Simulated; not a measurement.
Relaxed bulk Na2Au, space group I4/mcm (No. 140):

```
Na Au
1.0
    -3.68135    3.68135    2.85248
     3.68135   -3.68135    2.85248
     3.68135    3.68135   -2.85248
Na Au
4 2
Direct
  0.17260 0.67260 0.84519
  0.67260 0.82740 0.50000
  0.82740 0.32740 0.15481
  0.32740 0.17260 0.50000
  0.75000 0.75000 0.00000
  0.25000 0.25000 0.00000
```

Miller indices refer to the conventional cell of I4/mcm (No. 140), a = 7.363 Å, b = 7.363 Å, c = 5.705 Å, α = 90.00°, β = 90.00°, γ = 90.00°.

The (100) slab of 9 planes, 9.9 Å thick with 15 Å of vacuum as cut; outer planes Na (top) and Na (bottom).

Method: DFT PBE, scalar-relativistic, plane waves, PAW. Cutoff 420 eV; k points 6×5×1 on the computed 18-atom cell (Γ-centred); Gaussian smearing, width 0.10 eV; no spin polarisation. A dipole correction removes the field between periodic images along c.

Read from the bulk's Fermi level, the relaxed top face's work function is 2.36 eV: the slab is thin for this quantity. The slab's inner planes relax by over 3 % too, so it holds no bulk-like region.

Results for the relaxed slab:

```
Surface energy (mean of both faces) : 0.39 J/m²
Work function                       : 2.51 eV
```

Relaxation lowers the energy by 0.031 J/m² a face; the largest move is 0.328 Å.

```tsv
plane (bottom to top)	atoms	spacing to next, bulk (Å)	relaxed (Å)	change (%)
1	Na2	1.271	1.522	+19.8
2	Au2	1.271	0.991	-22.0
3	Na2	1.140	1.320	+15.8
4	Na2	1.271	1.211	-4.7
5	Au2	1.271	1.211	-4.7
6	Na2	1.140	1.320	+15.8
7	Na2	1.271	0.991	-22.0
8	Au2	1.271	1.522	+19.8
9	Na2
```

Spin-orbit coupling is left out, which matters for the bands of heavy elements.

Worked out: the slab's 18 atoms lie 2.056 eV above the same atoms in the bulk. Shared over two faces of 42.00 Å² this is 24.5 meV/Å², and 1 eV/Å² is 16.02 J/m², which gives 0.39 J/m². The top two spacings change in opposite senses (+19.8 and -22.0 %).

The Na-terminated (100) face has a low, alkali-like work function, far below that of elemental gold. This fits electron transfer from Na to the strongly electronegative Au, whose 6s shell is relativistically stabilised: positively charged Na outside a negatively charged Au plane gives a dipole that eases electron emission.

The relaxation is less a simple contraction of the surface than a shift of Au relative to Na. The outermost Au plane moves away from the terminating Na and towards the Na beneath it, probably because the cut has removed some of its Na neighbours on the vacuum side. The largest atomic move exceeds the shifts implied by the plane spacings, which suggests sizeable in-plane displacements as well. That such large changes gain only 0.031 J/m² a face points to a soft lattice, and the low surface energy is likewise consistent with weak, Na-rich metallic bonding across the cut. Whether this face dominates the crystal's shape remains open without energies for other orientations.

Wall time of the runs, where recorded: PBE cell relaxation (6 atoms), 32 s; PBE single point (2 runs, 6 to 18 atoms), 10 to 66 s each; PBE relaxation (18 atoms), 4.4 min. They ran on 4 threads of Arm Neoverse V1. Launch command: `dft run input.yaml --threads 4 --pin off --max-ram 10240MiB --backend cpu --events-out ev --progress --plain --runs-dir out`. Each time covers all that its run computed. The hosts were shared, so the times are rough. The program was a development build.
